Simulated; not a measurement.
TaRu under changes of volume

One of the cells (15.794 Å³/atom); the others are scaled copies at fixed shape and fractional positions:

```
Ta Ru
1.0
     3.05300    0.00000    0.00000
     0.00000    3.05300    0.00000
     0.00000    0.00000    3.38900
Ta Ru
1 1
Direct
  0.50000 0.50000 0.50000
  0.00000 0.00000 0.00000
```

| Item | Value |
| --- | --- |
| Program | unnamed code |
| Functional | PBEsol |
| Potentials or basis | all-electron LAPW, scalar-relativistic |
| Cutoff | 295 eV (chosen from the basis error) |
| Basis error allowed | 0.0005 eV/atom |
| k mesh | 9 × 9 × 8 |
| Occupations | fermi-dirac, width 0.05 eV |
| Spin | no spin polarisation |

```csv
volume (Å³/atom),energy over the lowest point (meV/atom),pressure (GPa)
14.846,24.95,12.8
15.162,6.33,6.2
15.478,0.00,0.3
15.794,?,?
16.110,19.27,-9.7
16.426,42.75,-14.0
16.742,74.23,-17.8
```

Q: What does the run at 15.794 Å³/atom give?

A: Energy over the lowest point 4.69 meV/atom; pressure -5.0 GPa.

Worked out: A Birch-Murnaghan fit of order 3 (a polynomial in V^(-2/3)) to the other rows has its minimum at 15.50 Å³/atom with B0 = V·E''(V) = 272 GPa and B' = 4.3 at fixed shape and positions, which overstates the stiffness. It gives 4.68 meV/atom at 15.794 Å³/atom, against the run's 4.69, and -dE/dV = -5.0 GPa, against -5.0.

Energies are extrapolated to zero smearing.

The runs don't all hold the same shells in valence.

Cost: 7 timed runs behind this (PBEsol single point; inputs of 2 atoms) took 44 to 47 s of wall time each (median 46 s), on one thread of Arm Neoverse V2. Launch command: `dft run input.yaml --threads 1 --pin off --max-ram 3072MiB --backend cpu --events-out ev --progress --plain --runs-dir out`. The hosts were shared, and the program was a development build.
